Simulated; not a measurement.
**CrB2 under changes of volume**

One of the cells (7.817 Å³/atom); the others are scaled copies at fixed shape and fractional positions:

```
Cr B
1.0
     2.97000    0.00000    0.00000
    -1.48500    2.57210    0.00000
     0.00000    0.00000    3.07000
Cr B
1 2
Direct
  0.00000 0.00000 0.00000
  0.66667 0.33333 0.50000
  0.33333 0.66667 0.50000
```

```yaml
Program: an electronic-structure code
Functional: r2SCAN
Potentials_or_basis: all-electron LAPW, scalar-relativistic
Cutoff: 294 eV (chosen from the basis error)
Basis_error_allowed: 0.002 eV/atom
k_mesh: 10 × 10 × 9
Occupations: fermi-dirac, width 0.05 eV
Spin: collinear spin, ferromagnetic start
Starting_moments: "[3.0, 0.0, 0.0] μB"
```

| volume (Å³/atom) | energy over the lowest point (meV/atom) | pressure (GPa) | moment (μB per cell) |
| --- | --- | --- | --- |
| 7.348 | 28.02 | 18.5 | 1.88 |
| 7.505 | 13.18 | 12.0 | 1.92 |
| 7.661 | 4.07 | 6.5 | 1.98 |
| 7.817 | 0.00 | 1.4 | 2.03 |
| 7.974 | ? | ? | ? |
| 8.130 | 6.10 | -7.8 | 2.10 |
| 8.286 | 15.63 | -11.8 | 2.13 |

Question: What does the run at 7.974 Å³/atom give?

Answer: Energy over the lowest point 0.81 meV/atom; pressure -3.4 GPa; moment 2.07 μB per cell.

Worked out: A Birch-Murnaghan fit of order 3 (a polynomial in V^(-2/3)) to the other rows has its minimum at 7.87 Å³/atom with B0 = V·E''(V) = 244 GPa (rough, since the energies scatter) at fixed shape and positions, which overstates the stiffness. It gives 0.80 meV/atom at 7.974 Å³/atom, against the run's 0.81, and -dE/dV = -3.2 GPa, against -3.4. A parabola through the other rows of the moment, of slope 0.242 μB per Å³/atom there, gives 2.07 μB, against the run's 2.07.

Energies are extrapolated to zero smearing.

Caveats: a cell with one magnetic atom can't hold antiferromagnetic order, which such compounds often take.

Run times: 7 timed runs behind this (r2SCAN single point; inputs of 3 atoms) took 6.5 to 6.7 s of wall time each (median 6.6 s), on 4 threads of Intel Xeon 6975P-C (Granite Rapids). Launch command: `dft run input.yaml --threads 4 --pin off --max-ram 12288MiB --backend cpu --events-out ev --progress --plain --runs-dir out`. The hosts were shared, and the program was a development build.
